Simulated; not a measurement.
Predict the output of the script below (unnamed code's Python interface).

`restart_mgte.py`:
```python
"""Two stages for MgTe: converge the density, then read it back for bands."""

import argparse

import dft
import numpy as np

vectors = np.array([
    [0.0, 2.9724, 2.9724],
    [2.9724, 0.0, 2.9724],
    [2.9724, 2.9724, 0.0],
])
system = (
    dft.Lattice.of(vectors)
    .atom("Mg", [0.0, 0.0, 0.0])
    .atom("Te", [0.5, 0.5, 0.5])
)

parser = argparse.ArgumentParser()
parser.add_argument("stage", choices=["scf", "bands"])
stage = parser.parse_args().stage
model = (
    system.calculation()
    .functional("pbesol")
    .pseudopotentials("paw")
    .basis(16 * dft.Ha)
    .accuracy("medium")
    .kpoints(3, 3, 3)
    .occupations("fixed")
    .scf(tolerance=1e-09, max_iterations=60, lower_state_search="standard")
)
if stage == "scf":
    rep = model.checkpoint(write="mgte.run").run(threads=1).report
    print(f"F = {rep['free_energy_ev']:.5f} eV after {rep['n_iterations']} iterations, saved")
else:
    points = {"K": (0.375, 0.375, 0.75), "G": (0.0, 0.0, 0.0), "L": (0.5, 0.5, 0.5), "W": (0.5, 0.25, 0.75), "X": (0.5, 0.0, 0.5)}
    outcome = model.checkpoint(read="mgte.run", post_process_only=True).band_structure(list(points.values()), intervals=1).run(threads=1)
    bands = outcome.band_structure()
    for label, levels in zip(points, bands.channels[0].eigenvalues_ev - bands.fermi_energy_ev):
        print(f"{label:3s}", " ".join(f"{e:7.3f}" for e in levels if abs(e) < 6))
```

```console
$ python restart_mgte.py scf
F = -8814.84293 eV after 6 iterations, saved
```

```console
$ python restart_mgte.py bands
K    -3.708  -3.447  -1.476   1.629   5.116
G     0.000   0.000   0.000   2.070   5.914   5.914   5.914
L    -4.922  -0.518  -0.518   3.039   4.346   4.346   5.966
W    -3.288  -3.288  -2.801   3.205   5.174
X    -4.156  -1.850  -1.850   0.335   2.950
```

The settings weren't tested for convergence. The computed bands are complete only to about 5.9 eV above the Fermi level. The k-point mesh is coarse, and energy and stress weren't tested for convergence. The structure comes from a database of computed cells and needn't be a stable or known phase. Levels are Kohn-Sham eigenvalues on this mesh, without spin-orbit coupling. Wall time of the script: 1.9 s on 1 thread of Arm Neoverse V2, with other jobs on the host, peak memory 0.33 GiB.

(Lines on the test bed's own set-up are left out of the output.)
